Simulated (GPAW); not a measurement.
# TiTe2 (P-3m1) in GPAW: a series of runs, part 2 of 2

GPAW 26.7.0. Earlier steps stand in the parts before.

### 3 Relaxation of cell and atoms, PBE+D3(BJ)

run.py

```python
from ase.calculators.mixing import SumCalculator
from ase.filters import FrechetCellFilter
from ase.io import read, write
from ase.optimize import BFGS
from dftd3.ase import DFTD3
from gpaw import GPAW, PW

atoms = read('POSCAR')

calc = GPAW(mode=PW(600),
            xc='PBE',
            kpts={'size': (6, 6, 3), 'gamma': True},
            occupations={'name': 'fermi-dirac', 'width': 0.05},
            nbands=24,
            convergence={'density': 1e-05, 'energy': 1e-05},
            maxiter=150,
            txt='gpaw.txt')
atoms.calc = SumCalculator([calc, DFTD3(method='pbe', damping='d3bj')])
opt = BFGS(FrechetCellFilter(atoms), trajectory='relax.traj', logfile='-')
done = opt.run(fmax=0.02, steps=100)
calc.write('gs.gpw')
write('result.traj', atoms)
print('Converged:', done)
print('Cell:', atoms.cell.cellpar().round(4))
print('Volume:', round(atoms.get_volume(), 4))
print(atoms.get_scaled_positions().round(5))
```

POSCAR

```
TiTe2
1.0
    3.7770000000      0.0000000000      0.0000000000
   -1.8885000000      3.2709779501      0.0000000000
    0.0000000000      0.0000000000      6.4980000000
Te Ti
2 1
Direct
    0.3333333333      0.6666666667      0.7372000000
    0.6666666667      0.3333333333      0.2628000000
    0.0000000000      0.0000000000      0.0000000000
```

Potentials or basis: GPAW PAW data sets (gpaw-data 1.2.1), pw.

The run is started by

```
> OMP_NUM_THREADS=1 python run.py
```

gpaw.txt:

```text
__  _  _
 | _ |_)|_||  |
 |__||  | ||/\| - 26.7.0

Input parameters:
  mode=PW(ecut=600.0),
  convergence={'density': 1e-05, 'energy': 1e-05},
  kpts=MonkhorstPack(size=(6, 6, 3), gamma=True),
  maxiter=150,
  nbands=24,
  occupations=Occupations(name='fermi-dirac', width=0.05),
  xc=XC(name='PBE')

Diagonalizing LCAO Hamiltonian
Converting LCAO to pw mode

        Te

            Te

       Ti

Atoms  # Å, Bohr magnetons
|   | symbol |         x |        y |        z |    initial magnetic moments |
|---|--------|-----------|----------|----------|-----------------------------|
| 0 |     Te | -0.000000 | 2.180652 | 4.790326 | ( 0.0000,  0.0000,  0.0000) |
| 1 |     Te |  1.888500 | 1.090326 | 1.707674 | ( 0.0000,  0.0000,  0.0000) |
| 2 |     Ti |  0.000000 | 0.000000 | 0.000000 | ( 0.0000,  0.0000,  0.0000) |

Unit cell  # Å
| periodic |         x |        y |        z |  lengths |     angles |
|----------|-----------|----------|----------|----------|------------|
|      yes |  3.777000 | 0.000000 | 0.000000 | 3.777000 |  90.000000 |
|      yes | -1.888500 | 3.270978 | 0.000000 | 3.777000 |  90.000000 |
|      yes |  0.000000 | 0.000000 | 6.498000 | 6.498000 | 120.000000 |

Number of symmetries: 12
Symmetry operations  # r_c * U_cc + t_c -> r_c
|    | kind |            matrix            |
|----|------|------------------------------|
|  0 |  σ   |  1, 1, 0,  0,-1, 0,  0, 0, 1 |
|  1 |  S6  |  1, 1, 0, -1, 0, 0,  0, 0,-1 |
|  2 |  E   |  1, 0, 0,  0, 1, 0,  0, 0, 1 |
|  3 |  C2  |  1, 0, 0, -1,-1, 0,  0, 0,-1 |
|  4 |  C2  |  0, 1, 0,  1, 0, 0,  0, 0,-1 |
|  5 |  C3  |  0, 1, 0, -1,-1, 0,  0, 0, 1 |
|  6 |  S6  |  0,-1, 0,  1, 1, 0,  0, 0,-1 |
|  7 |  σ   |  0,-1, 0, -1, 0, 0,  0, 0, 1 |
|  8 |  σ   | -1, 0, 0,  1, 1, 0,  0, 0, 1 |
|  9 |  i   | -1, 0, 0,  0,-1, 0,  0, 0,-1 |
| 10 |  C3  | -1,-1, 0,  1, 0, 0,  0, 0, 1 |
| 11 |  C2  | -1,-1, 0,  0, 1, 0,  0, 0,-1 |
[... 188 lines left out ...]
No gap
No difference between direct/indirect transitions

Stress tensor  # eV/Ang^3
|         x |         y |         z |
|-----------|-----------|-----------|
| -0.002736 |  0.000000 |  0.000000 |
|  0.000000 | -0.002736 |  0.000000 |
|  0.000000 |  0.000000 | -0.002511 |

Forces  # eV/Ang
|        x |       y |        z |
|----------|---------|----------|
|  0.00000 | 0.00000 |  0.04983 |  # Te   0
| -0.00000 | 0.00000 | -0.04983 |  # Te   1
| -0.00000 | 0.00000 |  0.00000 |  # Ti   2

Interpolating wave functions to new cell

        Te

            Te

       Ti

Atoms  # Å, Bohr magnetons
|   | symbol |         x |         y |         z |    initial magnetic moments |
|---|--------|-----------|-----------|-----------|-----------------------------|
| 0 |     Te | -0.000000 |  2.176343 |  4.781212 | ( 0.0000,  0.0000,  0.0000) |
| 1 |     Te |  1.884769 |  1.088172 |  1.703568 | ( 0.0000,  0.0000,  0.0000) |
| 2 |     Ti | -0.000000 | -0.000000 | -0.000000 | ( 0.0000,  0.0000,  0.0000) |
[... 221 lines left out ...]
Forces  # eV/Ang
|        x |        y |        z |
|----------|----------|----------|
| -0.00000 |  0.00000 | -0.00635 |  # Te   0
|  0.00000 | -0.00000 |  0.00635 |  # Te   1
| -0.00000 | -0.00000 |  0.00000 |  # Ti   2

Interpolating wave functions to new cell

        Te

            Te

       Ti

Atoms  # Å, Bohr magnetons
|   | symbol |         x |        y |        z |    initial magnetic moments |
|---|--------|-----------|----------|----------|-----------------------------|
| 0 |     Te | -0.000000 | 2.152450 | 4.727103 | ( 0.0000,  0.0000,  0.0000) |
| 1 |     Te |  1.864076 | 1.076225 | 1.685419 | ( 0.0000,  0.0000,  0.0000) |
| 2 |     Ti |  0.000000 | 0.000000 | 0.000000 | ( 0.0000,  0.0000,  0.0000) |

Unit cell  # Å
| periodic |         x |         y |         z |  lengths |     angles |
|----------|-----------|-----------|-----------|----------|------------|
|      yes |  3.728153 |  0.000000 |  0.000000 | 3.728153 |  90.000000 |
|      yes | -1.864076 |  3.228675 | -0.000000 | 3.728153 |  90.000000 |
|      yes |  0.000000 | -0.000000 |  6.412522 | 6.412522 | 120.000000 |

Number of symmetries: 12
Symmetry operations  # r_c * U_cc + t_c -> r_c
|    | kind |            matrix            |
|----|------|------------------------------|
|  0 |  σ   |  1, 1, 0,  0,-1, 0,  0, 0, 1 |
|  1 |  S6  |  1, 1, 0, -1, 0, 0,  0, 0,-1 |
|  2 |  E   |  1, 0, 0,  0, 1, 0,  0, 0, 1 |
|  3 |  C2  |  1, 0, 0, -1,-1, 0,  0, 0,-1 |
|  4 |  C2  |  0, 1, 0,  1, 0, 0,  0, 0,-1 |
|  5 |  C3  |  0, 1, 0, -1,-1, 0,  0, 0, 1 |
|  6 |  S6  |  0,-1, 0,  1, 1, 0,  0, 0,-1 |
|  7 |  σ   |  0,-1, 0, -1, 0, 0,  0, 0, 1 |
|  8 |  σ   | -1, 0, 0,  1, 1, 0,  0, 0, 1 |
|  9 |  i   | -1, 0, 0,  0,-1, 0,  0, 0,-1 |
| 10 |  C3  | -1,-1, 0,  1, 0, 0,  0, 0, 1 |
| 11 |  C2  | -1,-1, 0,  0, 1, 0,  0, 0,-1 |
[... 197 lines left out ...]
Forces  # eV/Ang
|        x |        y |        z |
|----------|----------|----------|
| -0.00000 |  0.00000 | -0.29040 |  # Te   0
|  0.00000 | -0.00000 |  0.29040 |  # Te   1
|  0.00000 |  0.00000 |  0.00000 |  # Ti   2

Interpolating wave functions to new cell

        Te

            Te

       Ti

Atoms  # Å, Bohr magnetons
|   | symbol |         x |        y |        z |    initial magnetic moments |
|---|--------|-----------|----------|----------|-----------------------------|
| 0 |     Te | -0.000000 | 2.150291 | 4.718660 | ( 0.0000,  0.0000,  0.0000) |
| 1 |     Te |  1.862207 | 1.075146 | 1.687884 | ( 0.0000,  0.0000,  0.0000) |
| 2 |     Ti |  0.000000 | 0.000000 | 0.000000 | ( 0.0000,  0.0000,  0.0000) |

Unit cell  # Å
| periodic |         x |         y |         z |  lengths |     angles |
|----------|-----------|-----------|-----------|----------|------------|
|      yes |  3.724413 |  0.000000 |  0.000000 | 3.724413 |  90.000000 |
|      yes | -1.862207 |  3.225437 | -0.000000 | 3.724413 |  90.000000 |
|      yes |  0.000000 | -0.000000 |  6.406544 | 6.406544 | 120.000000 |

Number of symmetries: 12
Symmetry operations  # r_c * U_cc + t_c -> r_c
|    | kind |            matrix            |
|----|------|------------------------------|
|  0 |  σ   |  1, 1, 0,  0,-1, 0,  0, 0, 1 |
|  1 |  S6  |  1, 1, 0, -1, 0, 0,  0, 0,-1 |
|  2 |  E   |  1, 0, 0,  0, 1, 0,  0, 0, 1 |
|  3 |  C2  |  1, 0, 0, -1,-1, 0,  0, 0,-1 |
|  4 |  C2  |  0, 1, 0,  1, 0, 0,  0, 0,-1 |
|  5 |  C3  |  0, 1, 0, -1,-1, 0,  0, 0, 1 |
|  6 |  S6  |  0,-1, 0,  1, 1, 0,  0, 0,-1 |
|  7 |  σ   |  0,-1, 0, -1, 0, 0,  0, 0, 1 |
|  8 |  σ   | -1, 0, 0,  1, 1, 0,  0, 0, 1 |
|  9 |  i   | -1, 0, 0,  0,-1, 0,  0, 0,-1 |
| 10 |  C3  | -1,-1, 0,  1, 0, 0,  0, 0, 1 |
| 11 |  C2  | -1,-1, 0,  0, 1, 0,  0, 0,-1 |
[... 197 lines left out ...]
Forces  # eV/Ang
|        x |        y |        z |
|----------|----------|----------|
| -0.00000 |  0.00000 | -0.27395 |  # Te   0
|  0.00000 | -0.00000 |  0.27395 |  # Te   1
| -0.00000 |  0.00000 |  0.00000 |  # Ti   2

Interpolating wave functions to new cell

        Te

            Te

       Ti

Atoms  # Å, Bohr magnetons
|   | symbol |         x |         y |        z |    initial magnetic moments |
|---|--------|-----------|-----------|----------|-----------------------------|
| 0 |     Te | -0.000000 |  2.132101 | 4.632676 | ( 0.0000,  0.0000,  0.0000) |
| 1 |     Te |  1.846454 |  1.066050 | 1.720174 | ( 0.0000,  0.0000,  0.0000) |
| 2 |     Ti | -0.000000 | -0.000000 | 0.000000 | ( 0.0000,  0.0000,  0.0000) |

Unit cell  # Å
| periodic |         x |         y |         z |  lengths |     angles |
|----------|-----------|-----------|-----------|----------|------------|
|      yes |  3.692907 |  0.000000 |  0.000000 | 3.692907 |  90.000000 |
|      yes | -1.846454 |  3.198151 | -0.000000 | 3.692907 |  90.000000 |
|      yes |  0.000000 | -0.000000 |  6.352850 | 6.352850 | 120.000000 |

Number of symmetries: 12
Symmetry operations  # r_c * U_cc + t_c -> r_c
|    | kind |            matrix            |
|----|------|------------------------------|
|  0 |  σ   |  1, 1, 0,  0,-1, 0,  0, 0, 1 |
|  1 |  S6  |  1, 1, 0, -1, 0, 0,  0, 0,-1 |
|  2 |  E   |  1, 0, 0,  0, 1, 0,  0, 0, 1 |
|  3 |  C2  |  1, 0, 0, -1,-1, 0,  0, 0,-1 |
|  4 |  C2  |  0, 1, 0,  1, 0, 0,  0, 0,-1 |
|  5 |  C3  |  0, 1, 0, -1,-1, 0,  0, 0, 1 |
|  6 |  S6  |  0,-1, 0,  1, 1, 0,  0, 0,-1 |
|  7 |  σ   |  0,-1, 0, -1, 0, 0,  0, 0, 1 |
|  8 |  σ   | -1, 0, 0,  1, 1, 0,  0, 0, 1 |
|  9 |  i   | -1, 0, 0,  0,-1, 0,  0, 0,-1 |
| 10 |  C3  | -1,-1, 0,  1, 0, 0,  0, 0, 1 |
| 11 |  C2  | -1,-1, 0,  0, 1, 0,  0, 0,-1 |
[... 1399 lines left out ...]
Stress tensor  # eV/Ang^3
|         x |         y |         z |
|-----------|-----------|-----------|
| -0.020608 |  0.000000 |  0.000000 |
|  0.000000 | -0.020608 | -0.000000 |
|  0.000000 | -0.000000 | -0.021238 |

Forces  # eV/Ang
|        x |        y |        z |
|----------|----------|----------|
|  0.00000 | -0.00000 |  0.00870 |  # Te   0
| -0.00000 |  0.00000 | -0.00870 |  # Te   1
|  0.00000 |  0.00000 |  0.00000 |  # Ti   2

# Writing to gs.gpw (mode='')
```

What came out:

* Free energy: -16.6916 eV
* Relaxed volume: 25.02 Å³/atom
* Relaxed cell: a = 3.712 Å, b = 3.712 Å, c = 6.289 Å, α = 90.00°, β = 90.00°, γ = 120.00°
* Space group after relaxing (to 0.05 Å): P-3m1 (No. 164)
* Energy gained by relaxing: 12.2 meV/atom
* Ionic steps: 10
* Pressure after relaxing: 0.0 GPa
* Band gap on the k mesh: none (metal or under the smearing width)
* Dispersion energy per atom: -0.526 eV

Forces in eV/Å, atoms in the order of the input:
```
Te   0.000  0.000  0.002
Te   0.000  0.000 -0.002
Ti   0.000  0.000  0.000
```

Step by step:
```
step  energy change (eV)  largest force (eV/Å)  pressure (GPa)  volume (Å³)
   1              0.0000                0.0443           -2.51        80.28
   2             -0.0065                0.0121           -2.14        79.80
   3             -0.0223                0.2975           -0.02        77.19
   4             -0.0243                0.2810            0.03        76.96
   5             -0.0337                0.0070            0.12        75.03
   6             -0.0342                0.0025            0.01        75.17
   7             -0.0356                0.0097           -0.19        75.41
   8             -0.0365                0.0147           -0.26        75.43
   9             -0.0369                0.0092           -0.15        75.22
  10             -0.0367                0.0024           -0.03        75.06
```

Final structure:
```
CELL_PARAMETERS angstrom
3.71219 0.00000 0.00000
-1.85610 3.21485 0.00000
0.00000 0.00000 6.28915
ATOMIC_POSITIONS crystal
Te 0.33333 0.66667 0.72827
Te 0.66667 0.33333 0.27173
Ti 0.00000 0.00000 0.00000
```

Levels at points of the mesh, in eV from the Fermi level:
```csv
k point,band 10,band 11,band 12,band 13,band 14,band 15
"(0.00, 0.00, 0.00)",0.33,0.47,0.47,0.90,1.24,1.24
"(0.50, 0.50, 0.00)",-2.51,-1.72,-1.25,0.01,1.31,1.66
```

Caveat: the real-space grid changes only in steps as the cell moves. Spin-orbit coupling is left out, which matters for the levels of Te.

### 4 Relaxation of cell and atoms, PBEsol+D4, target pressure 1 GPa, at which the enthalpy is minimised

run.py

```python
from ase.calculators.mixing import SumCalculator
from ase.filters import FrechetCellFilter
from ase.io import read, write
from ase.optimize import BFGS
from ase.units import GPa
from dftd4.ase import DFTD4
from gpaw import GPAW, PW, setup_paths

setup_paths.insert(0, '.')

atoms = read('TiTe2.xyz')

calc = GPAW(mode=PW(600),
            xc='PBEsol',
            kpts={'size': (6, 6, 3), 'gamma': True},
            occupations={'name': 'fermi-dirac', 'width': 0.05},
            nbands=24,
            convergence={'density': 1e-05, 'energy': 1e-05},
            maxiter=150,
            txt='gpaw.txt')
atoms.calc = SumCalculator([calc, DFTD4(method='pbesol')])
opt = BFGS(FrechetCellFilter(atoms, scalar_pressure=1 * GPa), trajectory='relax.traj', logfile='-')
done = opt.run(fmax=0.02, steps=40)
calc.write('gs.gpw')
write('result.traj', atoms)
print('Converged:', done)
print('Cell:', atoms.cell.cellpar().round(4))
print('Volume:', round(atoms.get_volume(), 4))
print(atoms.get_scaled_positions().round(5))
```

TiTe2.xyz

```xyz
3
Lattice="3.7770000000 0.0000000000 0.0000000000 -1.8885000000 3.2709779501 0.0000000000 0.0000000000 0.0000000000 6.4980000000" Properties=species:S:1:pos:R:3 pbc="T T T"
Te    -0.0000000002      2.1806519668      4.7903256000
Te     1.8885000002      1.0903259833      1.7076744000
Ti     0.0000000000      0.0000000000      0.0000000000
```

Potentials or basis: PAW data sets generated in the run's folder for this functional, pw.

The run is started by

```
> gpaw-setup -f PBEsol Te Ti
> OMP_NUM_THREADS=1 python run.py
```

Results (log left out):

```yaml
Free_energy: -17.2809 eV
Relaxed_volume: 23.89 Å³/atom
Relaxed_cell: a = 3.657 Å, b = 3.657 Å, c = 6.189 Å, α = 90.00°, β = 90.00°, γ = 120.00°
Space_group_after_relaxing_to_0.05_Å: P-3m1 (No. 164)
Energy_change_on_relaxing_the_enthalpy_is_what_falls: -25.0 meV/atom
Ionic_steps: 9
Pressure_after_relaxing: 1.0 GPa
Largest_force_after_relaxing: 0.006 eV/Å
Band_gap_on_the_k_mesh: none (metal or under the smearing width)
Dispersion_energy_per_atom: -0.265 eV
```

Forces in eV/Å, atoms in the order of the input:
```
Te   0.000  0.000 -0.006
Te   0.000  0.000  0.006
Ti   0.000  0.000  0.000
```

The path:
```
step  energy change (eV)  largest force (eV/Å)  pressure (GPa)  volume (Å³)
   1              0.0000                0.1949           -4.10        80.28
   2             -0.0223                0.0694           -3.31        79.31
   3             -0.0519                0.5246            0.92        74.79
   4             -0.0574                0.4684            0.79        74.67
   5             -0.0701                0.0062            0.98        71.73
   6             -0.0711                0.0061            0.98        71.79
   7             -0.0758                0.0573            1.03        71.91
   8             -0.0758                0.0367            1.03        71.79
   9             -0.0751                0.0057            1.01        71.67
```

Final structure:
```
Te Ti
1.0
     3.65668   -0.00001    0.00000
    -1.82835    3.16677    0.00000
    -0.00001    0.00000    6.18924
Te Ti
2 1
Direct
  0.33333 0.66667 0.72474
  0.66667 0.33333 0.27526
  0.00000 0.00000 0.00000
```

Levels at points of the mesh, in eV from the Fermi level:
```tsv
k point	band 9	band 10	band 11	band 12	band 13	band 14	band 15	band 16
(0.00, 0.00, 0.00)	-1.63	0.29	0.52	0.52	1.10	1.43	1.43	3.25
(0.50, 0.00, 0.00)	-3.07	-2.59	-1.70	-1.27	0.00	1.43	1.79	2.58
(0.50, 0.50, 0.00)	-3.07	-2.59	-1.70	-1.27	0.00	1.43	1.79	2.58
```

Caveat: the real-space grid changes only in steps as the cell moves. Spin-orbit coupling is left out, which matters for the levels of Te.

### 5 Summary

| level | potentials or basis | cell | fmax | max steps | target pressure | gap on the mesh (eV) | pressure (GPa) | relaxed volume (Å³/atom) |
| --- | --- | --- | --- | --- | --- | --- | --- | --- |
| WC | PAW data sets generated in the run's folder for this functional, pw | relaxed | 0.01 eV/Å | 100 | - | none | 0.0 | 25.30 |
| PBE+D3(BJ) | GPAW PAW data sets (gpaw-data 1.2.1), pw | relaxed | 0.02 eV/Å | 100 | - | none | 0.0 | 25.02 |
| PBEsol+D4 | PAW data sets generated in the run's folder for this functional, pw | relaxed to 1 GPa | 0.02 eV/Å | 40 | 1 GPa | none | 1.0 | - |

Alike in all rows: task relaxation of cell and atoms; no spin polarisation; k mesh 6 × 6 × 3; cutoff (eV) 600; smearing fermi-dirac 0.05 eV.

Caveats: the real-space grid changes only in steps as the cell moves; this functional lacks dispersion, which binds the layers, so the pressure and a relaxed spacing across them are unreliable (some runs).

Absolute energies hang on the potentials; compare differences alone.
